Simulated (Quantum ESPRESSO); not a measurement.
The system is PbO (Litharge).

```
CELL_PARAMETERS angstrom
3.99000 0.00000 0.00000
0.00000 3.99000 0.00000
0.00000 0.00000 5.01000
ATOMIC_POSITIONS crystal
Pb 0.50000 0.00000 0.76000
Pb 0.00000 0.50000 0.24000
O 0.50000 0.50000 0.00000
O 0.00000 0.00000 0.00000
```

```yaml
Program: Quantum ESPRESSO 7.5
Task: relaxation of cell and atoms
Functional: PBEsol
Dispersion: D3(BJ)
Potentials_or_basis: GBRV 1.5 PBEsol
Cutoff: 612 eV
Density_cutoff: 4898 eV
k_mesh: 6 × 6 × 5
Occupations: fermi-dirac, width 0.05 eV
Spin: no spin polarisation
```

At the start: pressure -3.0 GPa; volume 19.94 Å³/atom.

How do energy, volume and symmetry change on relaxing?

Over 30 steps the energy falls by 9.0 meV/atom and the volume is 18.60 Å³/atom (-6.7 %); space group P4/nmm (No. 129, to 0.05 Å).

Step by step:
```
step  energy change (eV)  largest force (eV/Å)  pressure (GPa)  volume (Å³)
   1              0.0000                0.3606           -2.98        79.76
   2             -0.0060                0.2694           -2.58        79.54
   3             -0.0137                0.0977           -1.85        79.13
   4             -0.0180                0.1106           -0.90        78.57
   5             -0.0175                0.2938            0.01        77.97
   6             -0.0179                0.2780           -0.03        77.97
   7             -0.0186                0.2551           -0.11        77.97
   8             -0.0196                0.2207           -0.23        77.96
   9             -0.0206                0.1821           -0.37        77.95
  10             -0.0216                0.1311           -0.52        77.94
  11             -0.0224                0.0815           -0.67        77.90
  12             -0.0231                0.0340           -0.80        77.85
  13             -0.0236                0.0096           -0.90        77.76
  14             -0.0242                0.0418           -0.95        77.63
  15             -0.0249                0.0626           -0.93        77.46
  16             -0.0258                0.0601           -0.82        77.22
  17             -0.0270                0.0379           -0.61        76.93
  18             -0.0281                0.0014           -0.29        76.58
  19             -0.0288                0.0585            0.06        76.19
  20             -0.0292                0.0911            0.34        75.81
  21             -0.0300                0.0831            0.43        75.49
  22             -0.0313                0.0297            0.31        75.25
  23             -0.0324                0.0489            0.05        75.07
  24             -0.0335                0.0911           -0.14        74.91
  25             -0.0349                0.0545           -0.07        74.71
  26             -0.0358                0.0413            0.20        74.48
  27             -0.0359                0.0636            0.15        74.36
  28             -0.0360                0.0509            0.10        74.37
  29             -0.0361                0.0284            0.02        74.39
  30             -0.0362                0.0024           -0.08        74.40
```

Final structure:
```
Pb O
1.0
     3.96873    0.00000    0.00000
     0.00000    3.96873    0.00000
     0.00000    0.00000    4.72387
Pb O
2 2
Direct
  0.50000 0.00000 0.75065
  0.00000 0.50000 0.24935
  0.50000 0.50000 0.00000
  0.00000 0.00000 0.00000
```

Time and hardware: the PBEsol+D3(BJ) cell relaxation behind this (4 atoms in its input) took 15 min of wall time on 2 MPI ranks of Arm Neoverse V2. The host was shared with other jobs, which can slow a run.
